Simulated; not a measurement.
The calculation used DFT, PBE, PAW with the program's default frozen-core files, scalar-relativistic.

Fixed geometries (conventional cell, sites, source; prototypes and MP cells may be hypothetical) and settings:

SiS2: Fm-3m, a = 5.93 Å, b = 5.93 Å, c = 5.93 Å, α = 90.00°, β = 90.00°, γ = 90.00°; Si 4a (0.000 0.000 0.000), S 8c (0.250 0.750 0.750); fluorite type, relaxed by us; 14×14×14 k mesh, smearing 0.05 eV, no spin
Na2S: Fm-3m, a = 6.53 Å, b = 6.53 Å, c = 6.53 Å, α = 90.00°, β = 90.00°, γ = 90.00°; Na 8c (0.250 0.750 0.750), S 4a (0.000 0.000 0.000); COD 1011374, reported; 8×8×8 k mesh, smearing 0.02 eV, no spin
Cu2S: Fm-3m, a = 5.58 Å, b = 5.58 Å, c = 5.58 Å, α = 90.00°, β = 90.00°, γ = 90.00°; S 4a (0.000 0.000 0.000), Cu 8c (0.250 0.750 0.750); fluorite type, relaxed by us; 12×12×12 k mesh, smearing 0.03 eV, no spin
K2S: Fm-3m, a = 7.46 Å, b = 7.46 Å, c = 7.46 Å, α = 90.00°, β = 90.00°, γ = 90.00°; S 4a (0.000 0.000 0.000), K 8c (0.250 0.750 0.750); fluorite type, relaxed by us; 10×10×10 k mesh, smearing 0.03 eV, no spin
HfS2: Fm-3m, a = 6.23 Å, b = 6.23 Å, c = 6.23 Å, α = 90.00°, β = 90.00°, γ = 90.00°; Hf 4a (0.000 0.000 0.000), S 8c (0.250 0.750 0.750); fluorite type, relaxed by us; 12×12×12 k mesh, smearing 0.05 eV, no spin

Semilocal functionals give too small gaps and can close them; gaps under 0.4 eV may also close off the mesh.

Spin–orbit coupling is left out, though it moves levels of the heavy atoms by tenths of an eV or more.

The table gives the Bader charge on S.

```
    compound   charge      gap
SiS2 (Fm-3m)  -0.64 e     none
Na2S (Fm-3m)  -1.61 e  2.51 eV
Cu2S (Fm-3m)  -0.87 e     none
 K2S (Fm-3m)  -1.52 e  2.32 eV
HfS2 (Fm-3m)  -1.09 e     none
```

Cost: 5 timed runs behind this (inputs of 3 atoms) took 18 s to 16 min of wall time each (median 30 s), on one thread of Arm Neoverse V2 or Intel Xeon Platinum 8488C (Sapphire Rapids), where recorded. Some hosts were shared with other jobs. The program was a development build.
